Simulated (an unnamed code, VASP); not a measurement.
**Two plane-wave programs on SnS**

Contents of INCAR:

```
PREC = Accurate
ENCUT = 520
EDIFF = 1E-7
ISMEAR = -1
SIGMA = 0.05
LREAL = False
LASPH = True
NELM = 80
ALGO = Normal
ISIF = 2
LWAVE = False
LCHARG = False
GGA = PE
NBANDS = 17
```

File KPOINTS:

```
regular mesh
0
Gamma
  8 8 8
```

POSCAR

```
SnS
1.0
    0.0000000000      2.8407997153      2.8407997153
    2.8407997153      0.0000000000      2.8407997153
    2.8407997153      2.8407997153      0.0000000000
Sn S
1 1
Direct
    0.5000000000      0.5000000000      0.5000000000
    0.0000000000      0.0000000000      0.0000000000
```

The input input.yaml:

```yaml
crystal:
  lattice:
    - [0.0, 2.8407997153, 2.8407997153]
    - [2.8407997153, 0.0, 2.8407997153]
    - [2.8407997153, 2.8407997153, 0.0]
  atoms:
    - { symbol: Sn, position: [0.5, 0.5, 0.5] }
    - { symbol: S, position: [0.0, 0.0, 0.0] }
hamiltonian:
  xc: pbe
  pseudopotentials: { kind: paw }
kpoints:
  mp_grid: { grid: [8, 8, 8] }
scf:
  occupations: { method: fermi_dirac, width: 0.05 }
output:
  forces: true
  stress: true
  eigenvalues: true
```

Change from the starting cell: volume scaled by 0.94.

Alike in both runs: task single point; functional PBE; k mesh 8 × 8 × 8; occupations fermi-dirac, width 0.05 eV; no spin polarisation.

```csv
,VASP,unnamed code
version,VASP 6.6.1,unnamed code
potentials or method,"VASP PAW PBE potentials, release 64 (Sn_d, S)",unnamed-code PAW
plane-wave cutoff (eV),520,420
valence electrons in the cell,20,20
```

|  | VASP | unnamed code | unnamed code less VASP |
| --- | --- | --- | --- |
| gap on the k mesh at the Fermi level (eV) | 0.71 | 0.71 | 0.000 |
| least direct gap on the mesh (eV) | 0.85 | 0.85 | -0.001 |
| pressure (GPa) | 5.4 | 5.4 | +0.05 |

Caveats: spin-orbit coupling is left out, which moves the levels of the heavy elements. A k mesh can miss the band edges.

How long it took:

- unnamed code: 1.4 s of wall time on 1 thread of an Intel Xeon at 2.3 GHz, started by `dft run input.yaml --threads 1 --pin off --max-ram 3584MiB --backend cpu --events-out ev --progress --plain --runs-dir out`.

Each time is that of a single run on a host shared with other jobs, which can slow it. A run may also have computed things that aren't shown. The unnamed code was a development build.
